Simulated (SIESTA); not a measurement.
Runs of SIESTA 5.4.2 on Mg3Si. It takes space group Pmm2 (No. 25, orthorhombic). The conventional cell has a = 3.127 Å, b = 4.935 Å, c = 5.196 Å, α = 90.00°, β = 90.00°, γ = 90.00°. Si (site symmetry mm2) is surrounded by 10 Mg at 2.98 to 3.05 Å and 2 Si at 3.13 Å. Around Mg (site symmetry mm2) lie 10 Mg at 2.97 to 3.13 Å and 2 Si at 2.98 Å. Mg (site symmetry mm2) is surrounded by 8 Mg at 2.97 to 3.13 Å and 4 Si at 3.04 Å. Mg (site symmetry mm2) is surrounded by 4 Si at 3.02 to 3.05 Å and 8 Mg at 3.04 to 3.13 Å. The cell comes from a database or a generator and needn't be the stable form of this composition.

```csv
potentials or basis,gap on the mesh (eV),pressure (GPa),largest force (eV/Å)
"PseudoDojo 0.4 standard (PBEsol files), TZDP (energy shift 0.003 Ry; two zetas on semicore shells)",none,-0.5,0.05
"PseudoDojo 0.4 standard (PBEsol files), SZP (energy shift 0.003 Ry)",none,(b),0.05
"PseudoDojo 0.4 standard (PBEsol files), TZP (energy shift 0.003 Ry; two zetas on semicore shells)",none,0.2,0.03
"PseudoDojo 0.4 standard (PBEsol files), DZP (energy shift 0.003 Ry; two zetas on semicore shells)",none,(a),0.04
```

Alike in all rows: task band structure; level PBEsol; no spin polarisation; cell as given; k mesh 9 × 6 × 5; smearing fermi-dirac 0.05 eV; grid cutoff 800 Ry; energy shift 0.003 Ry.

Problem. Estimate the missing entries.

Solution. (a) 0.6; (b) 1.7.

Caveats: the basis of atomic orbitals isn't converged, which shifts pressures, moduli and gaps.

A gap of «none» marks a metal or a gap under the smearing width.

Timing: 4 timed runs behind this (PBEsol band structure; inputs of 4 atoms) needed 52 s to 1.8 min of wall time each, on one thread of Arm Neoverse V1. Launch command of the longest: `siesta Mg3Si.fdf > Mg3Si.out 2>&1`. The hosts were shared, so the times are rough.
